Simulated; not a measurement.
# HfPt across functionals

```yaml
crystal:
  lattice:
    - [3.23000, 0.00000, 0.00000]
    - [0.00000, 3.23000, 0.00000]
    - [0.00000, 0.00000, 3.23000]
  atoms:
    - { symbol: Hf, position: [0.00000, 0.00000, 0.00000] }
    - { symbol: Pt, position: [0.50000, 0.50000, 0.50000] }
```

Atom numbers follow the list: Hf1, Pt2.

Conventional cell: a = 3.230 Å, b = 3.230 Å, c = 3.230 Å, α = 90.00°, β = 90.00°, γ = 90.00°. Around Hf (atom 1) lie 8 Pt at 2.80 Å. Around Pt (atom 2) lie 8 Hf at 2.80 Å.

The geometry is COD entry 1522741, unchecked; take it as a test cell.

No spin–orbit coupling, which matters for the heavy atoms here.

One fixed cell is solved with several functionals by LAPW (all electrons), scalar-relativistically. A positive pressure means that the functional wants a larger cell.

Sampling and basis: a Γ-centred 11×11×11 k mesh, Fermi–Dirac smearing of 0.03 eV, basis error target 1 meV/atom, no spin polarisation.

Problem. One of the runs gave P (GPa) = 7.70, lowest level at Γ above −25 eV, from the valence-band top or, without a gap, the Fermi level (eV) = -12.29. Which setting was it?
A. PBEsol
B. r²SCAN
C. LDA
D. PBE

Solution. C. The full set:
| setting | P (GPa) | lowest level at Γ above −25 eV, from the valence-band top or, without a gap, the Fermi level (eV) |
| --- | --- | --- |
| PBE | 21.16 | -12.29 |
| LDA | 7.70 | -12.29 |
| PBEsol | 13.09 | -12.24 |
| r²SCAN | 18.19 | -12.74 |

Run times: 4 timed runs behind this (inputs of 2 atoms) took 19 to 25 s of wall time each, on one thread of Intel Xeon 6975P-C (Granite Rapids). Launch command: `dft run input.yaml --threads 1 --pin off --max-ram 2048MiB --backend cpu --events-out ev --progress --plain --runs-dir out`. The hosts were shared with other jobs. The program was a development build.
